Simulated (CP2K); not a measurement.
Runs of CP2K 2026.2 on I. It takes space group Im-3m (No. 229, cubic). Conventional cell: a = 4.179 Å, b = 4.179 Å, c = 4.179 Å, α = 90.00°, β = 90.00°, γ = 90.00°. I (site symmetry m-3m) is surrounded by 8 I at 3.62 Å. The real solid is made of molecules; this cell is a model form.

| task | level | potentials or basis | spin | smearing | MAX_SCF | MIXING ALPHA | NBUFFER | NGRIDS | basis sets | gap on the mesh (eV) | pressure (GPa) |
| --- | --- | --- | --- | --- | --- | --- | --- | --- | --- | --- | --- |
| single point | PBEsol | POTENTIAL_UZH I GTH-PBE-q7; TZVP-MOLOPT-PBE-GTH basis | off | gaussian 0.1 eV | 100 | 0.4 | 8 | 5 | I TZVP-MOLOPT-PBE-GTH-q7 | none | -1.6 |
| single point | PBE | POTENTIAL_UZH I GTH-PBE-q7; TZVP-MOLOPT-PBE-GTH basis | off | gaussian 0.05 eV | 100 | 0.4 | 8 | 4 | I TZVP-MOLOPT-PBE-GTH-q7 | none | 0.5 |
| single point | PBE | POTENTIAL_UZH I GTH-PBE-q7; TZVP-MOLOPT-PBE-GTH basis | off | gaussian 0.02 eV | 100 | 0.4 | 8 | 4 | I TZVP-MOLOPT-PBE-GTH-q7 | none | 0.5 |
| density of states | r2SCAN | POTENTIAL_UZH I GTH-SCAN-q7; TZVP-MOLOPT-SCAN-GTH basis | collinear, ferromagnetic start | fermi-dirac 0.02 eV | 150 | 0.2 | 10 | 4 | I TZVP-MOLOPT-SCAN-GTH-q7 | - | (a) |

Alike in all rows: cell as given; k mesh 9 × 9 × 9.

Task: Fill in the values left out.

Result: (a) 0.7.

Caveats: the basis of atomic orbitals isn't converged, which shifts pressures, moduli and gaps; an odd number of electrons without spin polarisation forces a metal (some runs); a magnetic or distorted state may lie lower (some runs); the potentials were made for another functional, which shifts forces and pressure (some runs).

A k mesh can miss the band edges, and the runs leave out spin-orbit coupling on I.

A gap of «none» marks a metal or a gap under the smearing width.

Timing: 4 timed runs behind this needed 5.4 to 28 s of wall time each, on one thread of Arm Neoverse V1. Of these: PBE single point (2 runs), 5.4 s each; PBEsol single point, 6.2 s. Launch command of the longest: `OMP_NUM_THREADS=1 cp2k.psmp -i i_dos.inp -o i_dos.out`. This isn't a like-for-like benchmark. The hosts were shared, so the times are rough.
